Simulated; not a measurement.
# CaSnO3: energy along a strain

CaSnO3, Pm-3m, a = 3.945 Å (as given, not relaxed at this level: 16.1 GPa). The structure is a COD entry; whether it is the stable form wasn't checked. The program: PBE, PAW, 420 eV, Γ-centred 6×6×6 mesh on 5 atoms, Gaussian smearing 0.05 eV; no spin polarisation. Cell vectors (Å): 3.945 0.000 0.000; 0.000 3.945 0.000; 0.000 0.000 3.945. The cell is strained by x per cent times the pattern (1 0 0 0 0 0) in the order xx yy zz yz xz xy (engineering shears), with fractional coordinates held. y is the free energy over the start, V0 = 12.279 Å³/atom.

| x (%) | y (meV/atom) |
| --- | --- |
| -2.00 | 31.61 |
| -1.50 | 22.32 |
| -1.00 | ? |
| -0.50 | 6.54 |
| 0.00 | 0.00 |
| 0.50 | -5.77 |
| 1.00 | -10.74 |
| 1.50 | -14.97 |
| 1.75 | -16.79 |
| 2.00 | -18.49 |

Task: Fit y = c1 x + c2 x² + c3 x³ to the other rows, get the stiffness along the pattern, and predict the missing energy.

Result: Least squares on the rows shown. y = −12.310 x + 1.6390 x² − 0.053287 x³. The clamped-ion stiffness p·C·p = 2 × 16.39 eV × 160.2 / 12.279 Å³ = 428 GPa, which is C11 in these axes (second derivative at the start, which stands under stress). At x = -1.00 the fit asked for gives 14.00 meV/atom. The run gave 13.99 meV/atom, so the fit is 0.01 meV/atom too high, within the rms miss on the fitted rows (0.02 meV/atom).

Symmetry holds off the tilts and polar distortions that many cubic perovskites undergo.

Run times: 10 of the runs behind this (PBE single point; inputs of 5 atoms) took 1.9 to 3.6 s of wall time each (median 3.5 s), on one thread (processor not recorded). The program was a development build.
